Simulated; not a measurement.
Structure: a 20-atom cell of H8BN (Pma2) from a materials database, at its r2SCAN+rVV10 minimum. Space group Pma2 (No. 28), orthorhombic; a = 8.290 Å, b = 4.041 Å, c = 3.991 Å in the conventional setting, 6.68 Å³ an atom. B has 4 H at 1.22–1.23 Å; H has 1 N at 1.03 Å; H has 1 B at 1.22 Å; H has 1 B at 1.23 Å; N has 4 H at 1.03 Å.

```cif
data_structure
_symmetry_space_group_name_H-M 'Pma2'
_symmetry_Int_Tables_number 28
_cell_length_a 8.2902
_cell_length_b 4.0409
_cell_length_c 3.9909
_cell_angle_alpha 90.000
_cell_angle_beta 90.000
_cell_angle_gamma 90.000
_cell_volume 133.70
loop_
_atom_site_label
_atom_site_type_symbol
_atom_site_symmetry_multiplicity
_atom_site_Wyckoff_symbol
_atom_site_fract_x
_atom_site_fract_y
_atom_site_fract_z
_atom_site_occupancy
B1 B 2 c 0.75000 0.47037 0.49950 1
H1 H 4 d 0.42246 0.86659 0.92272 1
H2 H 4 d 0.43404 0.15916 0.21986 1
H3 H 4 d 0.86994 0.60403 0.61204 1
H4 H 2 c 0.75000 0.17728 0.57824 1
H5 H 2 c 0.75000 0.48879 0.19360 1
N1 N 2 a 0.50000 0.00000 0.07141 1
```

The questions ask for values computed with an electronic-structure code on this geometry. Calculated for a static, non-magnetic cell.

(1) What gap does PBE give, and where are the band edges?

(2) How does the gap change from PBE to r2SCAN (4×6×6)?

(3) What does HSE06 give for the gap (2×4×4 mesh)?

(4) What does PBE0 give for the gap (2×4×4 mesh)?

(5) What are ε∞ and the Born charges with r2SCAN?

Answers

(1) PBE gives a direct gap of 5.65 eV at Y.

(2) With r2SCAN the gap is 6.14 eV and direct, at Y. The gap differs by +0.48 eV from PBE's.

(3) With HSE06 the gap is 6.96 eV and direct, at Y. The gap differs by +1.31 eV from PBE's.

(4) PBE0 gives a direct gap of 7.71 eV at Y. The gap differs by +2.05 eV from PBE's.

(5) The clamped-ion dielectric constant comes out as 2.64, 2.65 and 2.67 along x, y and z. Born charges, averaged over directions: B +0.16, H -0.36 to +0.50, N -0.70 e. The program notes that the ground state's band table doesn't vouch for all the bands that the response reads.

The meshes of the hybrids are coarse, so their gaps aren't converged to the digits shown.

Cost: 7 timed runs behind this (inputs of 20 atoms) took 3.5 to 38 s of wall time each (median 30 s), on one NVIDIA H100 GPU, with 2 threads of AMD EPYC 7R13 (Zen 3). Of these: r2SCAN single point, 3.5 s; PBE band structure, 4.9 s; HSE06 single point, 20 s; r2SCAN+rVV10 relaxation, 31 s; PBE0 single point, 38 s. Each time covers all that its run computed. The hosts were shared, and the program was a development build.
